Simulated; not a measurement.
**WN2: energy over volume and cell shape**

How does the energy of WN2 (R-3m, No. 166; 3 atoms in the cell) change over two coordinates at once? A grid of runs gives the map.

Program: an electronic-structure code. Level of theory: DFT PBE+D3(BJ), scalar-relativistic, plane waves, PAW. These are calculated values, not measurements.

41 further runs of the same task are left out: 41 set aside as unsound or not needed.

## Step 1: The structure to begin with

The structure is trigonal, space group R-3m (No. 166). Conventional cell: a = 3.006 Å, b = 3.006 Å, c = 14.223 Å, α = 90.00°, β = 90.00°, γ = 120.00°. W (site symmetry -3m) is surrounded by 6 N at 2.02 Å. N (site symmetry 3m) is surrounded by 3 W at 2.02 Å.

As a file:

```
W N
1.0
     1.50294    0.86772    4.74100
    -1.50294    0.86772    4.74100
     0.00000   -1.73545    4.74100
W N
1 2
Direct
  0.00000 0.00000 0.00000
  0.26017 0.26017 0.26017
  0.73983 0.73983 0.73983
```

This cell was relaxed beforehand with the same method: volume 12.37 Å³/atom, gap on the mesh 0.11 eV.

## Step 2: Setting up the map

The energy is mapped over volume and the cell's shape.

- volume per atom: 9 values from 10.882 to 13.850 Å³
- c/a of the conventional cell: 9 values from 3.944 to 5.676

Nothing else is relaxed (fractional coordinates fixed). Energies count from the relaxed crystal. Points are written as (first, second).

Below, 8 of the grid's runs; all are launched alike.

## Step 3: Grid point (13.850 Å³, 4.732)

Contents of input.yaml:

```yaml
crystal:
  lattice:
    - [1.5608133348, 0.901135999, 4.9235513476]
    - [-1.5608133348, 0.901135999, 4.9235513476]
    - [0.0, -1.802271998, 4.9235513476]
  atoms:
    - { symbol: W, position: [0.0, 0.0, 0.0] }
    - { symbol: "N", position: [0.2601709839, 0.2601709839, 0.2601709839] }
    - { symbol: "N", position: [0.7398290161, 0.7398290161, 0.7398290161] }
basis:
  ecutwfc: 520.0
kpoints:
  mp_grid: { grid: [15, 15, 15] }
hamiltonian:
  xc: pbe
  dispersion: d3bj
scf:
  occupations: { method: gaussian, width: 0.03 }
output:
  forces: true
  stress: true
  eigenvalues: true
```

Started as:

```console
> dft run input.yaml --threads 1 --pin off --max-ram 2048MiB --backend cpu --events-out ev --progress --plain --runs-dir out
```

What it wrote, cut to the lines that bear on the results:

```text
Warning: RAYON_NUM_THREADS=1 ignored (pool sized by the plan → 1); use --threads N
[...]
Pseudopotentials: kind: paw
Pseudopotential: W, paw, valence charge 14, recommended cutoff 420 eV (normal), W.paw
Pseudopotential: N, paw, valence charge 5, recommended cutoff 420 eV (normal), N.paw
Functional definition: PBE
[...]
Crystal: 3 atoms, lattice volume = 41.550 Å³
Basis set: ecut = 520 eV, 1117 PW (Γ), FFT grids on a1−a3, a2−a3, a3, exchange–correlation on 48×48×80 points (8 copies of the dense FFT grid, shifted against one another)
Bands: 16, of which v1, the nominal top of the filled ones, is band 12 counted from 1 (11 counted from 0)
Symmetry: 12 space group operations
Space group: R-3m (ITA 166), of the structure as read, at distance tolerance 3.5e-5 Å
k-points: 344 of 3375
[...]
SCF iter   1: F=—  HF=-11152.804547 eV  |F-HF|=—  |Δ(HF+E_count)|=         —  Δρ=1.03e-2  dr2=6.07e-2  ethr=1.77e-3  ⟨swp⟩=6.0  Hψ=30662  notcnv=0
[...]
SCF iter   7: F=-11152.794849 eV  HF=-11152.794849 eV  |F-HF|=5.32e-8  |Δ(HF+E_count)|=   1.31e-7  Δρ=1.19e-5  dr2=6.76e-8  ethr=4.17e-10  ⟨swp⟩=3.9  Hψ=23823  notcnv=0
[...]
SCF converged after 7 iterations
Free energy (F): -11152.794849 eV
[...]
E sigma→0 (E₀):  -11152.794688 eV
Entropy (-TS):   -0.000323 eV (-0.108 meV/atom)
Fermi energy:    9.654181 eV
[...]
--- Forces (eV/Å), atoms counted from 1 ---
  atom   1  W     -0.00000000     0.00000000    -0.00000000
  atom   2  N      0.00000000    -0.00000000     1.79601727
  atom   3  N      0.00000000     0.00000000    -1.79601727
[...]
--- Stress (GPa, compression-positive) ---
      -27.663988       0.000000       0.000000
        0.000000     -27.663988      -0.000000
        0.000000      -0.000000     -16.120384
  P = ⅓ Tr σ = -23.8161 GPa (-238.161 kbar)
--- Band table (eV; the first three rows and the last of 344) ---
  k-point 0: bands = ["-65.8408", "-29.9472", "-29.8112", "-29.8112", "-6.1219", "-2.9967", "3.8985", "4.2717", "4.2717", "9.3500", "9.3500", "9.4431", "9.6447", "9.6447", "12.3652", "16.1933"]
[...]
```

Wall time 5.4 s (1 thread of AMD EPYC 9R45 (Zen 5), shared host); peak memory 0.56 GiB.

That is 122 meV/atom from the zero.

## Step 4: The run at (13.108 Å³, 4.732)

Changes to input.yaml since step 3:

```diff
@@ -2,5 +2,5 @@
   lattice:
-    - [1.5608133348, 0.901135999, 4.9235513476]
-    - [-1.5608133348, 0.901135999, 4.9235513476]
-    - [0.0, -1.802271998, 4.9235513476]
+    - [1.5324272045, 0.884747259, 4.8340079239]
+    - [-1.5324272045, 0.884747259, 4.8340079239]
+    - [0.0, -1.7694945181, 4.8340079239]
   atoms:
@@ -22 +22,5 @@
   eigenvalues: true
+  write_density: true
+  write_potential: true
+  elf: true
+  volumetric_format: npy
```

Started as:

```console
> dft run input.yaml --threads 1 --pin off --max-ram 2048MiB --backend cpu --events-out ev --progress --plain --runs-dir out
```

What it wrote:

```text
Warning: RAYON_NUM_THREADS=1 ignored (pool sized by the plan → 1); use --threads N
basis.fft_grid_basis auto: the FFT boxes are laid along the combinations [[1, -1, 0], [0, 1, 0], [0, -1, 1]] of the cell's own vectors, 3.065, 5.148 and 3.065 Å long. The dense box has 24×40×24 points. Along the cell's own vectors, as sized, it would have 40×40×40, 2.78 times as many. Of the 12 symmetry operations that the crystal satisfies within crystal.symmetry.tolerance (time reversal apart; of a slab, those that keep its plane) the dense box along the cell's own vectors carries 12, and the one as laid loses 8 of those. basis.fft_grid_basis: typed keeps the cell's own vectors: state it where this run's energies or levels are differenced outside the engine with another run's, or held beside a run that keeps those vectors. Those combinations have planes normal to reciprocal vector 3, as the cell's own vectors have. Each planar average written beside output.write_density, output.write_potential has a row for each plane of the box: 24. The volumetric files lie along those combinations, not along the cell's own vectors: a cube or XSF file states them, and fields.json those of NumPy files.
Engine: dft, x86_64-unknown-linux-gnu
[... 4 set-up lines as earlier in the session ...]
  parameter kappa = 0.804
  parameter beta = 0.06672455060314922
  exchange = pbe_x(kappa = kappa, mu = beta*pi^2/3)
  correlation = pbe_c(beta = beta)
Crystal: 3 atoms, lattice volume = 39.324 Å³
Basis set: ecut = 520 eV, 1055 PW (Γ), FFT grids on a1−a2, a2, −a2+a3, exchange–correlation on 48×80×48 points (8 copies of the dense FFT grid, shifted against one another)
Bands: 16, of which v1, the nominal top of the filled ones, is band 12 counted from 1 (11 counted from 0)
[... 1 set-up line as earlier in the session ...]
Space group: R-3m (ITA 166), of the structure as read, at distance tolerance 3.4e-5 Å
k-points: 344 of 3375
Non-local potential: W, projectors of the file, l = 0: 3, l = 1: 2, l = 2: 2, l = 3: 1
Non-local potential: N, projectors of the file, l = 0: 2, l = 1: 2, l = 2: 1
PAW form: soft (Blöchl's): semilocal exchange-correlation on the pseudo side does not see the compensation charge
PAW one-centre angular grid: W, 590 points (default); XC on 64 Gauss nodes
PAW one-centre angular grid: N, 110 points (default); XC on 64 Gauss nodes
Initial density: superposition of atomic densities (neutral atoms: chi_scale 0, normalization atom), corrected by the library's trained network
Initial wavefunctions: pseudopotential atomic-orbital guess
Functional: x = pbe(κ = 0.804, μ = 0.2195149727645171), c = pbe(β = 0.06672455060314922)
SCF iter   1: F=—  HF=-11153.070024 eV  |F-HF|=—  |Δ(HF+E_count)|=         —  Δρ=1.02e-2  dr2=5.29e-2  ethr=1.77e-3  ⟨swp⟩=6.1  Hψ=31036  notcnv=0
preconditioner: auto → none  [insulator: Δε(μ)=0.173 eV  Ē_g=9.343 eV  σ=0.030 eV  W_gap=1.00  n_scr=8 (ndim 8)  ℏωp=23.7 eV  f_vac=0.075  D(μ)=0.00/eV (n_scr^D=0)  ε∞_Penn≈7.4]
SCF iter   2: F=—  HF=-11153.081466 eV  |F-HF|=—  |Δ(HF+E_count)|=   1.14e-2  Δρ=1.56e-2  dr2=1.40e-1  ethr=2.20e-4  ⟨swp⟩=3.0  Hψ=12351  notcnv=0  recentre
preconditioner: auto → LDOS  [insulator: Δε(μ)=0.043 eV  Ē_g=9.212 eV  σ=0.030 eV  W_gap=0.56  n_scr=8 (ndim 8)  ℏωp=23.7 eV  f_vac=0.068  D(μ)=0.43/eV (n_scr^D=2)  ε∞_Penn≈7.6  β→1.0]
SCF iter   3: F=—  HF=-11153.062752 eV  |F-HF|=—  |Δ(HF+E_count)|=   1.87e-2  Δρ=5.62e-3  dr2=1.56e-2  ethr=2.20e-4  ⟨swp⟩=2.0  Hψ=9295  notcnv=0
SCF iter   4: F=—  HF=-11153.060332 eV  |F-HF|=—  |Δ(HF+E_count)|=   2.42e-3  Δρ=6.08e-4  dr2=6.44e-5  ethr=6.52e-5  ⟨swp⟩=2.0  Hψ=8358  notcnv=0
SCF iter   5: F=—  HF=-11153.060361 eV  |F-HF|=—  |Δ(HF+E_count)|=   2.88e-5  Δρ=1.43e-4  dr2=5.30e-6  ethr=2.68e-7  ⟨swp⟩=2.1  Hψ=8642  notcnv=0
SCF iter   6: F=—  HF=-11153.060364 eV  |F-HF|=—  |Δ(HF+E_count)|=   3.46e-6  Δρ=5.01e-5  dr2=1.24e-6  ethr=2.21e-8  ⟨swp⟩=2.1  Hψ=8377  notcnv=0
SCF iter   7: F=—  HF=-11153.060364 eV  |F-HF|=—  |Δ(HF+E_count)|=   1.69e-7  Δρ=1.83e-5  dr2=1.53e-7  ethr=5.15e-9  ⟨swp⟩=1.5  Hψ=5870  notcnv=0
SCF iter   8: F=-11153.060364 eV  HF=-11153.060364 eV  |F-HF|=7.22e-9  |Δ(HF+E_count)|=   1.80e-8  Δρ=4.44e-6  dr2=8.67e-9  ethr=4.17e-10  ⟨swp⟩=9.8  Hψ=36135  notcnv=0
the search or the solves at the SCF's close seem to have found levels that the self-consistency loop had missed (the run counts 1). By its estimate they hold under 1e-12 electrons; where the run keeps them, the occupations were computed again with them
SCF 1 converged in 8 iterations: F = -11153.060364 eV  dr2 = 8.67e-9
SCF converged after 8 iterations
Free energy (F): -11153.060364 eV
Harris-Foulkes:  -11153.060364 eV  (|F-HF|=7.22e-9)
Internal energy: -11153.060248 eV  (E = F + TS)
E sigma→0 (E₀):  -11153.060306 eV
Entropy (-TS):   -0.000117 eV (-0.039 meV/atom)
Fermi energy:    10.514818 eV
--- Per-component energies (eV) ---
  E_band       = -234.618816
  E_kinetic    = 701.222697
  E_local      = -1780.091284  (includes V_loc(G=0)·N_el)
  E_nonlocal   = 89.527241
  E_hartree    = 651.193371
  E_xc         = -383.987212
  E_vxc        = -387.198241  (∫ρ·V_xc dr)
  E_paw        = -8814.743857  (= ΣΔE_a)
  E_vpaw       = -160.467086  (= ΣTr[D̂ρ^β])
  E_aug_tail   = -0.000011  (compensation charges beyond the density's cutoff)
  E_ewald      = -1615.461836
  E_disp       = -0.719357  (pairwise vdW)
  E_smearing   = -0.000117  (= −TS)
  E_closure    = 0.000000  (closes the sum)
  Σ components = -11153.060364   (vs F -11153.060364, Δ=0.00e0)
--- Forces (eV/Å), atoms counted from 1 ---
  atom   1  W      0.00000000     0.00000000    -0.00000000
  atom   2  N     -0.00000000    -0.00000000     1.00469856
  atom   3  N      0.00000000     0.00000000    -1.00469856
  max |Σ_I F_I| component: 2.22e-16 eV/Å
--- Stress (GPa, compression-positive) ---
      -16.098947       0.000000      -0.000000
        0.000000     -16.098947      -0.000000
       -0.000000      -0.000000      -9.356017
  P = ⅓ Tr σ = -13.8513 GPa (-138.513 kbar)
--- Band table (eV; the first three rows and the last of 344) ---
  k-point 0: bands = ["-64.8963", "-29.0397", "-28.8784", "-28.8784", "-5.6475", "-2.2164", "4.4105", "4.8090", "4.8090", "10.1879", "10.1879", "10.2211", "10.5337", "10.5337", "13.4933", "17.5017"]
  k-point 1: bands = ["-64.8950", "-29.0358", "-28.9021", "-28.8836", "-5.5510", "-2.2981", "4.4985", "4.8492", "4.8839", "9.4603", "9.6553", "10.2514", "11.0493", "11.0976", "13.5187", "17.4896"]
  k-point 2: bands = ["-64.8914", "-29.0249", "-28.9684", "-28.8983", "-5.2754", "-2.5145", "4.6883", "5.0278", "5.0924", "8.4609", "9.0741", "10.3182", "11.4684", "11.7637", "13.5789", "16.9664"]
  k-point 343: bands = ["-64.8950", "-29.0367", "-28.9021", "-28.8837", "-5.3925", "-2.6391", "4.7899", "4.9091", "5.6000", "8.7086", "9.4466", "9.6085", "10.9334", "11.0743", "13.5810", "17.5322"]
```

It took 7.3 s on 1 thread of AMD EPYC 9R45 (Zen 5), shared host; peak memory 0.53 GiB.

The maps below are laid out on this run's own conventional cell (a, b, c = 3.065, 3.065, 14.502 Å).

Density in a lattice plane of the grid's cell (edges 3.06 and 14.50 Å, at 0.000 of the third edge), which holds W and N.

Values in e/Å³, 12 rows by 6 columns:
```
0.21 0.23 0.35 0.48 0.35 0.22
0.07 0.05 0.03 0.03 0.03 0.05
3.56 1.98 0.36 0.14 0.36 1.98
0.41 0.37 0.57 1.06 0.57 0.37
0.06 0.11 0.35 0.60 0.35 0.11
0.01 0.01 0.03 0.04 0.03 0.01
0.06 0.11 0.35 0.60 0.35 0.11
0.41 0.37 0.57 1.06 0.57 0.37
3.56 1.98 0.36 0.14 0.36 1.98
0.07 0.05 0.03 0.03 0.03 0.05
0.21 0.22 0.35 0.48 0.35 0.23
3.50 4.46 0.63 0.31 0.63 4.46
```
Columns run along the first of these edges and rows up along the second, over one cell in 6 and 12 even steps from the bottom left corner. Atoms in the plane (fractional): W at (0.00, 0.00), N at (1.00, 0.26), N at (1.00, 0.74).

ELF in the same plane.

Ten even steps from '0' (0.00) to '9' (0.80):
```
744744
127872
000100
982028
297179
882228
322322
026862
005750
000000
005750
026862
322322
882228
297179
982028
000100
127872
744744
082228
```
Columns run along the first of these edges and rows up along the second, over one cell in 6 and 20 even steps from the bottom left corner. Atoms in the plane (fractional): W at (0.00, 0.00), N at (1.00, 0.26), N at (1.00, 0.74).

Both are smooth fields of the valence electrons: close to the nuclei they are not physical.

Outside the cores ELF peaks at 0.85 beside N, off the lines to its neighbours, 0.7 Å from N.

On the map this point reads 34 meV/atom.

## Step 5: Grid point (11.253 Å³, 5.676)

Changes to input.yaml since step 4:

```diff
@@ -2,5 +2,5 @@
   lattice:
-    - [1.5324272045, 0.884747259, 4.8340079239]
-    - [-1.5324272045, 0.884747259, 4.8340079239]
-    - [0.0, -1.7694945181, 4.8340079239]
+    - [1.3707136064, 0.7913818696, 5.1868716676]
+    - [-1.3707136064, 0.7913818696, 5.1868716676]
+    - [0.0, -1.5827637393, 5.1868716676]
   atoms:
@@ -22,5 +22 @@
   eigenvalues: true
-  write_density: true
-  write_potential: true
-  elf: true
-  volumetric_format: npy
```

Started as:

```console
> dft run input.yaml --threads 1 --pin off --max-ram 2048MiB --backend cpu --events-out ev --progress --plain --runs-dir out
```

What it wrote, cut to the lines that bear on the results:

```text
[...]
SCF converged after 7 iterations
Free energy (F): -11151.862905 eV
[...]
E sigma→0 (E₀):  -11151.862905 eV
Fermi energy:    12.808915 eV
[...]
--- Forces (eV/Å), atoms counted from 1 ---
  atom   1  W      0.00000000     0.00000000     0.00000000
  atom   2  N      0.00000000     0.00000000    -1.23807054
  atom   3  N      0.00000000    -0.00000000     1.23807054
[...]
--- Stress (GPa, compression-positive) ---
       75.450991       0.000000       0.000000
        0.000000      75.450991       0.000000
        0.000000       0.000000      10.755543
  P = ⅓ Tr σ = 53.8858 GPa (538.858 kbar)
--- Band table (eV; the first three rows and the last of 344) ---
  k-point 0: bands = ["-61.9880", "-26.4344", "-25.8141", "-25.8141", "-4.5881", "-0.6796", "5.1514", "6.8684", "6.8684", "11.5352", "12.7105", "12.7105", "13.2922", "13.2922", "15.2241", "20.9099"]
[...]
```

Run time: 4.4 s. Hardware: 1 thread of AMD EPYC 9R45 (Zen 5), shared host; peak memory 0.52 GiB.

That is 433 meV/atom from the zero.

## Step 6: Grid point (12.737 Å³, 4.732)

Changes to input.yaml since step 5:

```diff
@@ -2,5 +2,5 @@
   lattice:
-    - [1.3707136064, 0.7913818696, 5.1868716676]
-    - [-1.3707136064, 0.7913818696, 5.1868716676]
-    - [0.0, -1.5827637393, 5.1868716676]
+    - [1.5178310234, 0.8763201499, 4.7879645915]
+    - [-1.5178310234, 0.8763201499, 4.7879645915]
+    - [0.0, -1.7526402999, 4.7879645915]
   atoms:
```

Started as:

```console
> dft run input.yaml --threads 1 --pin off --max-ram 2048MiB --backend cpu --events-out ev --progress --plain --runs-dir out
```

What it wrote, cut to the lines that bear on the results:

```text
[...]
SCF converged after 7 iterations
Free energy (F): -11153.135077 eV
[...]
E sigma→0 (E₀):  -11153.135063 eV
Entropy (-TS):   -0.000029 eV (-0.010 meV/atom)
Fermi energy:    10.980348 eV
[...]
--- Forces (eV/Å), atoms counted from 1 ---
  atom   1  W      0.00000000     0.00000000     0.00000000
  atom   2  N      0.00000000    -0.00000000     0.53239204
  atom   3  N      0.00000000     0.00000000    -0.53239204
[...]
--- Stress (GPa, compression-positive) ---
       -8.699244       0.000000       0.000000
        0.000000      -8.699244      -0.000000
        0.000000      -0.000000      -5.054556
  P = ⅓ Tr σ = -7.4843 GPa (-74.843 kbar)
--- Band table (eV; the first three rows and the last of 344) ---
  k-point 0: bands = ["-64.3818", "-28.5480", "-28.3703", "-28.3703", "-5.3883", "-1.7904", "4.6851", "5.1003", "5.1003", "10.6382", "10.6406", "10.6406", "11.0165", "11.0165", "14.1029", "18.2087"]
[...]
```

It took 4.3 s on 1 thread of AMD EPYC 9R45 (Zen 5), shared host; peak memory 0.54 GiB.

That is 9 meV/atom from the zero.

## Step 7: Grid point (13.108 Å³, 4.521)

Changes to input.yaml since step 6:

```diff
@@ -2,5 +2,5 @@
   lattice:
-    - [1.5178310234, 0.8763201499, 4.7879645915]
-    - [-1.5178310234, 0.8763201499, 4.7879645915]
-    - [0.0, -1.7526402999, 4.7879645915]
+    - [1.5558402393, 0.898264781, 4.6896136494]
+    - [-1.5558402393, 0.898264781, 4.6896136494]
+    - [0.0, -1.796529562, 4.6896136494]
   atoms:
```

Started as:

```console
> dft run input.yaml --threads 1 --pin off --max-ram 2048MiB --backend cpu --events-out ev --progress --plain --runs-dir out
```

What it wrote, cut to the lines that bear on the results:

```text
[...]
SCF converged after 7 iterations
Free energy (F): -11152.979712 eV
[...]
E sigma→0 (E₀):  -11152.979540 eV
Entropy (-TS):   -0.000343 eV (-0.114 meV/atom)
Fermi energy:    10.592998 eV
[...]
--- Forces (eV/Å), atoms counted from 1 ---
  atom   1  W     -0.00000000     0.00000000    -0.00000000
  atom   2  N      0.00000000    -0.00000000     0.83730107
  atom   3  N     -0.00000000     0.00000000    -0.83730107
[...]
--- Stress (GPa, compression-positive) ---
      -21.931417       0.000000      -0.000000
        0.000000     -21.931417      -0.000000
       -0.000000      -0.000000      -7.152801
  P = ⅓ Tr σ = -17.0052 GPa (-170.052 kbar)
--- Band table (eV; the first three rows and the last of 344) ---
  k-point 0: bands = ["-64.8725", "-29.0018", "-28.8641", "-28.8641", "-5.5234", "-2.0022", "4.5889", "4.7991", "4.7991", "10.2360", "10.2360", "10.4237", "10.5656", "10.5656", "13.6680", "17.5692"]
[...]
```

Wall time 4.4 s (1 thread of AMD EPYC 9R45 (Zen 5), shared host); peak memory 0.55 GiB.

Energy on the map's scale: 61 meV/atom.

## Step 8: Point (11.253 Å³, 4.128)

Changes to input.yaml since step 7:

```diff
@@ -2,5 +2,5 @@
   lattice:
-    - [1.5558402393, 0.898264781, 4.6896136494]
-    - [-1.5558402393, 0.898264781, 4.6896136494]
-    - [0.0, -1.796529562, 4.6896136494]
+    - [1.5242288365, 0.880013929, 4.194677758]
+    - [-1.5242288365, 0.880013929, 4.194677758]
+    - [0.0, -1.7600278581, 4.194677758]
   atoms:
```

Started as:

```console
> dft run input.yaml --threads 1 --pin off --max-ram 2048MiB --backend cpu --events-out ev --progress --plain --runs-dir out
```

What it wrote, cut to the lines that bear on the results:

```text
[...]
SCF converged after 6 iterations
Free energy (F): -11152.875779 eV
[...]
E sigma→0 (E₀):  -11152.875636 eV
Entropy (-TS):   -0.000286 eV (-0.095 meV/atom)
Fermi energy:    13.373948 eV
[...]
--- Forces (eV/Å), atoms counted from 1 ---
  atom   1  W      0.00000000     0.00000000     0.00000000
  atom   2  N      0.00000000     0.00000000    -2.04686633
  atom   3  N      0.00000000    -0.00000000     2.04686633
[...]
--- Stress (GPa, compression-positive) ---
       11.561881       0.000000       0.000000
        0.000000      11.561881      -0.000000
        0.000000      -0.000000      23.634993
  P = ⅓ Tr σ = 15.5863 GPa (155.863 kbar)
--- Band table (eV; the first three rows and the last of 344) ---
  k-point 0: bands = ["-61.9452", "-26.1555", "-26.0067", "-26.0067", "-3.7762", "0.9375", "6.4549", "6.4601", "6.4601", "12.9579", "12.9579", "13.2222", "13.3285", "13.3285", "17.5396", "21.6962"]
[...]
```

Wall time 3.6 s (1 thread of AMD EPYC 9R45 (Zen 5), shared host); peak memory 0.51 GiB.

On the map this point reads 95 meV/atom.

## Step 9: Point (11.253 Å³, 4.521)

Changes to input.yaml since step 8:

```diff
@@ -2,5 +2,5 @@
   lattice:
-    - [1.5242288365, 0.880013929, 4.194677758]
-    - [-1.5242288365, 0.880013929, 4.194677758]
-    - [0.0, -1.7600278581, 4.194677758]
+    - [1.4786848672, 0.8537191061, 4.4570519268]
+    - [-1.4786848672, 0.8537191061, 4.4570519268]
+    - [0.0, -1.7074382123, 4.4570519268]
   atoms:
```

Started as:

```console
> dft run input.yaml --threads 1 --pin off --max-ram 2048MiB --backend cpu --events-out ev --progress --plain --runs-dir out
```

What it wrote, cut to the lines that bear on the results:

```text
[...]
SCF converged after 6 iterations
Free energy (F): -11152.926201 eV
[...]
E sigma→0 (E₀):  -11152.926200 eV
Entropy (-TS):   -0.000002 eV (-0.001 meV/atom)
Fermi energy:    13.208713 eV
[...]
--- Forces (eV/Å), atoms counted from 1 ---
  atom   1  W     -0.00000000     0.00000000    -0.00000000
  atom   2  N      0.00000000     0.00000000    -2.09319668
  atom   3  N      0.00000000    -0.00000000     2.09319668
[...]
--- Stress (GPa, compression-positive) ---
       27.596179       0.000000       0.000000
        0.000000      27.596179       0.000000
        0.000000       0.000000      22.529770
  P = ⅓ Tr σ = 25.9074 GPa (259.074 kbar)
--- Band table (eV; the first three rows and the last of 344) ---
  k-point 0: bands = ["-61.9983", "-26.2597", "-26.0314", "-26.0314", "-4.0337", "0.4614", "6.1150", "6.4237", "6.4237", "12.7825", "12.7916", "12.7916", "13.2641", "13.2641", "17.1707", "21.5075"]
[...]
```

Run time: 3.9 s. Hardware: 1 thread of AMD EPYC 9R45 (Zen 5), shared host; peak memory 0.51 GiB.

That is 79 meV/atom from the zero.

(Part 1 of 2 ends here.)
